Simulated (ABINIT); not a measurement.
The system is BePd.

```
CELL_PARAMETERS angstrom
2.81300 0.00000 0.00000
0.00000 2.81300 0.00000
0.00000 0.00000 2.81300
ATOMIC_POSITIONS crystal
Pd 0.50000 0.50000 0.50000
Be 0.00000 0.00000 0.00000
```

| Property | Result |
| --- | --- |
| Program | ABINIT 10.8.3 (patched build) |
| Task | single point |
| Functional | PBE |
| Potentials or basis | JTH PAW PBE v2.0 |
| Cutoff | 599 eV |
| k mesh | 9 × 9 × 9 |
| Occupations | fermi-dirac, width 0.05 eV |
| Spin | no spin polarisation |

On this cell: pressure 2.9 GPa; largest force zero by symmetry; band gap on the k mesh none (metal or under the smearing width).

The same run follows on a disturbed copy (atoms moved at random, drawn with an rms of 0.05 Å):

```xyz
2
Lattice="2.8130 0.0000 0.0000 0.0000 2.8130 0.0000 0.0000 0.0000 2.8130" Properties=species:S:1:pos:R:3 pbc="T T T"
Pd    1.4065    1.4170    1.4370
Be    0.0552    0.0291    0.0044
```

**Question.** What does the disturbed cell give?

**Answer.** The energy (extrapolated to zero smearing) moves by +4.4 meV/atom; pressure 3.2 GPa; largest force 0.275 eV/Å; band gap on the k mesh none (metal or under the smearing width).

Forces in eV/Å, atoms in the order of the input:
```
Pd   0.237  0.083 -0.112
Be  -0.237 -0.083  0.112
```

Stress tensor (GPa, compression positive):
```
 3.03  0.12 -0.16
 0.12  3.29 -0.04
-0.16 -0.04  3.34
```

Timing: of two timed runs behind this (PBE single point; inputs of 2 atoms), the shorter took 21 s of wall time and the longer 2.9 min, on one thread of Arm Neoverse V1. Launch command: `abinit run.abi > log 2>&1`. The hosts were shared, so the times are rough.
